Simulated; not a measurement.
# LuAs: properties at the relaxed cell

The task here is to estimate one member of a computed series from the others.

Program: an electronic-structure code. Level of theory: DFT PBE, scalar-relativistic, plane waves, PAW. These are calculated values, not measurements.

1 further run of the same task is left out (set aside as unsound or not needed).

### The system as given

Symmetry: Fm-3m, No. 225, cubic system. Conventional cell: a = 5.696 Å, b = 5.696 Å, c = 5.696 Å, α = 90.00°, β = 90.00°, γ = 90.00°. Around Lu (site symmetry m-3m) lie 6 As at 2.85 Å. As (site symmetry m-3m) is surrounded by 6 Lu at 2.85 Å.

As a file:

```xyz
2
Lattice="0.0000 2.8481 2.8481 2.8481 0.0000 2.8481 2.8481 2.8481 0.0000" Properties=species:S:1:pos:R:3 pbc="T T T"
Lu    2.8481    2.8481    2.8481
As    0.0000    0.0000    0.0000
```

It goes back to an entry of the Materials Project, which need not be the stable form.

This cell was relaxed beforehand with the same method: volume 23.10 Å³/atom, gap on the mesh none (metal).

Set-up of the first run:

Input file input.yaml:

```yaml
crystal:
  lattice:
    - [0.0, 2.8481245853, 2.8481245853]
    - [2.8481245853, 0.0, 2.8481245853]
    - [2.8481245853, 2.8481245853, 0.0]
  atoms:
    - { symbol: Lu, position: [0.5, 0.5, 0.5] }
    - { symbol: As, position: [0.0, 0.0, 0.0] }
basis:
  ecutwfc: 420
kpoints:
  mp_grid: { grid: [12, 12, 12] }
  band_path:
    path:
      - [[0.0, 0.0, 0.0], [0.5, 0.0, 0.5], [0.625, 0.25, 0.625]]
      - [[0.375, 0.375, 0.75], [0.0, 0.0, 0.0], [0.5, 0.5, 0.5], [0.5, 0.25, 0.75], [0.5, 0.0, 0.5]]
    npoints: 14
hamiltonian:
  xc: pbe
scf:
  occupations: { method: gaussian, width: 0.1 }
  n_extra_bands: 6
output:
  forces: true
  stress: true
  eigenvalues: true
  populations: true
  dos: { projected: true, de: 0.02, nscf_kmesh: { grid: [18, 18, 18] } }
  bader: true
  write_density: true
  write_potential: true
  elf: true
  volumetric_format: npy
```

The run is started by

```
dft run input.yaml --threads 1 --pin off --max-ram 2560MiB --backend cpu --events-out ev --progress --plain --runs-dir out
```

Among the steps run: Bands, states and charges; The cell as listed, for comparison; Volume × 0.97; Volume × 1.03; Point at V/V0 = 0.94; Point at V/V0 = 1.06; Volume × 0.91; Point at V/V0 = 1.10; Volume × 0.88.

One of the session's tables, all rows but one given; the rest of the session is left out.

It belongs to the step «Energy against volume». 

| volume (Å³/atom) | energy above the lowest point (meV/atom) | pressure (GPa) |
| --- | --- | --- |
| 20.331 | 100.9 | 12.96 |
| 21.024 | 53.6 | 8.96 |
| 21.717 | 22.5 | 5.51 |
| 22.410 | ? | ? |
| 23.103 | 0.0 | -0.01 |
| 23.797 | 5.0 | -2.20 |
| 24.490 | 18.7 | -4.09 |
| 25.414 | 48.6 | -6.20 |

**Question.** Estimate the row for volume (Å³/atom) = 22.410.

Worked estimate for «energy above the lowest point (meV/atom)». A straight line through the neighbours (21.717, 22.5) and (23.103, 0.0) gives 22.5 + (0.0 − 22.5) × (22.410 − 21.717) / (23.103 − 21.717) = 11.2; a parabola fitted to 4 rows on both sides gives 5.2.

As computed: energy above the lowest point (meV/atom): 5.3; pressure (GPa): 2.54. In «energy above the lowest point (meV/atom)» the line misses by +5.9 and the parabola by -0.1.

Wall time of the runs with 2 atoms in the input, where recorded: PBE single point (9 runs), 6.3 to 39 s each on one thread (processor not recorded); PBE cell relaxation, 25 s on one thread of Intel Xeon Platinum 8259CL (Skylake/Cascade Lake). Each time covers all that its run computed. Some hosts were shared with other jobs. The program was a development build.
